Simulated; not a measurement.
Relaxing Ca₅Zn₃

All numbers below come from DFT PBE, scalar-relativistic, plane waves, PAW. Cutoff 420 eV, Γ-centred k mesh, Gaussian smearing, no spin polarisation in the final step.

A relaxed cell is given with its space group left out.

```yaml
crystal:
  lattice:
    - [-3.93403, 3.93403, 7.67673]
    - [3.93403, -3.93403, 7.67673]
    - [3.93403, 3.93403, -7.67673]
  atoms:
    - { symbol: Ca, position: [0.00000, 0.00000, 0.00000] }
    - { symbol: Ca, position: [0.50000, 0.50000, 0.00000] }
    - { symbol: Ca, position: [0.81787, 0.31787, 0.84129] }
    - { symbol: Ca, position: [0.31787, 0.47658, 0.50000] }
    - { symbol: Ca, position: [0.97658, 0.81787, 0.50000] }
    - { symbol: Ca, position: [0.68213, 0.52342, 0.50000] }
    - { symbol: Ca, position: [0.02342, 0.18213, 0.50000] }
    - { symbol: Ca, position: [0.52342, 0.02342, 0.84129] }
    - { symbol: Ca, position: [0.18213, 0.68213, 0.15871] }
    - { symbol: Ca, position: [0.47658, 0.97658, 0.15871] }
    - { symbol: Zn, position: [0.25000, 0.25000, 0.00000] }
    - { symbol: Zn, position: [0.75000, 0.75000, 0.00000] }
    - { symbol: Zn, position: [0.88317, 0.38317, 0.26634] }
    - { symbol: Zn, position: [0.38317, 0.11683, 0.50000] }
    - { symbol: Zn, position: [0.61683, 0.88317, 0.50000] }
    - { symbol: Zn, position: [0.11683, 0.61683, 0.73366] }
```

Formation energies are uncorrected and refer to the elements' standard structures at the same level.

Task: What space group does it have?

Result: I4/mcm (No. 140). Conventional cell: a = 7.868 Å, c = 15.353 Å. Around Ca on Wyckoff site c (2 atoms of the primitive cell) lie 4 Zn at 3.15 Å, 8 Ca at 3.69 Å and 2 Zn at 3.84 Å; Ca on Wyckoff site l (8 atoms of the primitive cell) is coordinated by 5 Zn at 3.23–3.32 Å, 4 Ca at 3.62–3.80 Å and 6 Ca at 4.13–4.14 Å (next Ca at 4.52 Å); Zn on Wyckoff site a (2 atoms of the primitive cell) has 8 Ca at 3.32 Å and 2 Ca at 3.84 Å; around Zn on Wyckoff site h (4 atoms of the primitive cell) lie 1 Zn at 2.60 Å and 8 Ca at 3.15–3.27 Å.

Task: How far does it lie from the elements in energy?

Result: -0.20 eV/atom.

Task: Is it a metal?

Result: Yes, bands cross the Fermi level on the 8×8×8 mesh.

The final run used a 8×8×8 mesh on its 16-atom cell and 0.10 eV smearing. For metals, differences of a few meV/atom aren't resolved.

Cost: 2 runs of about 25 core-minutes in all, on Arm Neoverse V1 (shared hosts).